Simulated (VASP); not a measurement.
Crystal: RbCl.

```
Rb Cl
1.0
     3.93597    0.00000    0.00000
     0.00000    3.93597    0.00000
     0.00000    0.00000    3.93597
Rb Cl
1 1
Direct
  0.00000 0.00000 0.00000
  0.50000 0.50000 0.50000
```

Measurements of this composition are mostly on another form, of space group No. 225.

- Program: VASP 6.6.1
- Task: relaxation of cell and atoms
- Functional: LDA
- Potentials or basis: VASP PAW LDA potentials, release 64 (Rb_sv, Cl)
- Cutoff: 600 eV
- k mesh: 6 × 6 × 6
- Occupations: gaussian, width 0.02 eV
- Spin: no spin polarisation

At the start: pressure -2.3 GPa; volume 30.49 Å³/atom.

Where does the relaxation end?

Over 4 steps the energy falls by 26.2 meV/atom and the volume is 27.20 Å³/atom (-10.8 %); space group Pm-3m (No. 221, to 0.05 Å).

The path:
```tsv
step	energy change (eV)	largest force (eV/Å)	pressure (GPa)	volume (Å³)
1	0.0000	0.0000	-2.28	60.98
2	-0.0416	0.0000	-1.18	57.22
3	-0.0523	0.0000	-0.13	54.69
4	-0.0524	0.0000	0.01	54.41
```

Final structure:
```yaml
crystal:
  lattice:
    - [3.78920, 0.00000, 0.00000]
    - [0.00000, 3.78920, 0.00000]
    - [0.00000, 0.00000, 3.78920]
  atoms:
    - { symbol: Rb, position: [0.00000, 0.00000, 0.00000] }
    - { symbol: Cl, position: [0.50000, 0.50000, 0.50000] }
```

The LDA cell relaxation behind this (2 atoms in its input) took 14 s (wall time) on one MPI rank of Intel Xeon 6975P-C (Granite Rapids). Command: `mpirun -np 1 vasp_std > vasp.out`. The host was shared, so the time is rough.
